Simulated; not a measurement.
## Calculated field gradients at the nuclei for NaYF4

The cell is a Materials Project structure (computed, not necessarily an observed phase).

```
CELL_PARAMETERS angstrom
5.94635 0.00000 0.00000
2.96885 6.22072 0.00000
2.96634 2.24210 5.81037
ATOMIC_POSITIONS crystal
Na 0.66493 0.97919 0.67247
Na 0.66551 0.50040 0.18293
Na 0.33123 0.92294 0.41199
Y 0.99761 0.99684 0.00551
Y 0.00257 0.49749 0.50021
Y 0.33536 0.41824 0.91214
F 0.04177 0.77570 0.81909
F 0.05153 0.31785 0.27338
F 0.36270 0.50547 0.53757
F 0.36069 0.04166 0.00544
F 0.59487 0.65987 0.69951
F 0.59317 0.20390 0.15797
F 0.75480 0.23359 0.73445
F 0.75750 0.74130 0.24709
F 0.25315 0.12500 0.63338
F 0.27565 0.62879 0.12686
F 0.97915 0.87850 0.38357
F 0.97782 0.38427 0.88543
```

Atom numbers follow the list; atoms alike are taken as one site, whose name carries the number of the first.

Level of theory: DFT, r2SCAN, plane waves and PAW, scalar-relativistic, 500 eV cutoff, Γ-centred 4×4×4 k-points, Fermi–Dirac smearing 0.02 eV.

C_Q = eQV_zz/h, which is 24.18 MHz for Q = 1 b and V_zz = 10²¹ V/m²; η = (V_xx − V_yy)/V_zz. ν_Q = 3|C_Q|/[2I(2I − 1)].

Na-23: I = 3/2, Q = 104.0 mb. Quadrupole moments are those of Pyykkö's year-2017 table.

Question: Which values are expected at the nuclei?

Answer: 

```
site  atoms (order as listed)         first shell  C_Q (MHz)     η  ν_Q (MHz)
 Na1                        1  6 F at 2.22–2.43 Å       3.78  0.36       1.89
 Na2                        2  6 F at 2.22–2.36 Å       4.05  0.32       2.02
 Na3                        3  9 F at 2.31–2.55 Å       1.12  0.26      0.562
```

Y, F have no stable isotope with a ground-state quadrupole moment in the table, so these sites are left out.

Hardware: 1 thread of Intel Xeon 6975P-C (Granite Rapids) (x86_64; 48 cores open to the job, memory cap 2.5 GiB, no GPU), a shared host with a load of 0.6 a core. Wall time 84 s, CPU time 84 s, peak memory 1.3 GiB.
